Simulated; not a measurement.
VClO

**The experiment.** The Crystallography Open Database holds a cell as deposited of orthorhombic VClO (space group Pmmn), temperature not stated (1975): axes, shortest first, 3.300, 3.780, 7.910 Å, 16.45 Å³/atom.

Computed with an electronic-structure code (plane waves, PAW, 500 eV cutoff): r²SCAN, scalar-relativistic, collinear spin, 8×8×4 k-mesh, Gaussian smearing of 0.05 eV; PAW files: the program's generated set soft_2.

```
V Cl O
1.0
     3.33104    0.00000    0.00000
     0.00000    3.74941    0.00000
     0.00000    0.00000    8.19716
V Cl O
2 2 2
Direct
  0.00000 0.50000 0.11234
  0.50000 0.00000 0.88766
  0.50000 0.50000 0.31899
  0.00000 0.00000 0.68101
  0.50000 0.50000 0.95831
  0.00000 0.00000 0.04169
```

The chain of runs began from a cell as deposited in COD, expanded in volume.

Magnetic state: ferromagnetic, site spin moments V 1.53 μB.

The cell above was scaled in volume, and shape and atoms were relaxed at each volume within its symmetry. Energies are counted from the cell above.

The cell is relaxed to zero pressure at this level.

| V (Å³/atom) | ΔE (meV/atom) | P (GPa) | gap on the mesh (eV) | largest moment (μB) |
| --- | --- | --- | --- | --- |
| 16.38 | 1.8 | 0.96 | 0.19 | 1.52 |
| 16.72 | 0.4 | 0.41 | 0.21 | 1.53 |
| 17.06 | 0.0 | 0.01 | 0.22 | 1.53 |
| 17.40 | 0.3 | -0.22 | 0.23 | 1.53 |
| 17.75 | 0.9 | -0.34 | 0.24 | 1.53 |
| 18.26 | 2.1 | -0.40 | 0.25 | 1.53 |

(1) Can a bulk modulus be trusted from these points?

Answer:

(1) No. The energies are smooth (scatter 0.00 meV/atom), but the fit's B0′ of 21.7 is out of the usual range: the curve is too flat or too lopsided over this range, as for soft or weakly bound crystals, and a third-order form can't fix it.

**Comparison.** The computed cell (3.331, 3.749, 8.197 Å, 17.06 Å³/atom) differs from the database's by +3.8 % in volume, about +1.2 % in length. The axes miss by +0.9 %, −0.8 %, +3.6 %, so errors cancel in the volume. Without a dispersion term the weakly bound parts drift apart.

The run wasn't fully tested for a lower electronic state. Site moments are of spin, integrated over atomic spheres. The structure is built of weakly bound layers, and this functional has no dispersion term, so their spacing and all that hangs on it (volume, the soft elastic constants, low modes, dielectric constants) are poorly given.

Wall times with 6 atoms in the input, where recorded: r2SCAN fixed-volume relaxation (5 runs), 1.8 to 2.3 min each; r2SCAN single point, 3.1 min. They ran on 4 threads of Arm Neoverse V1. Launch command: `dft run input.yaml --threads 4 --pin off --max-ram 7168MiB --backend cpu --events-out ev --progress --plain --runs-dir out`. The times give a sense of scale, and aren't a controlled comparison. The hosts were shared with other jobs. The program was a development build.
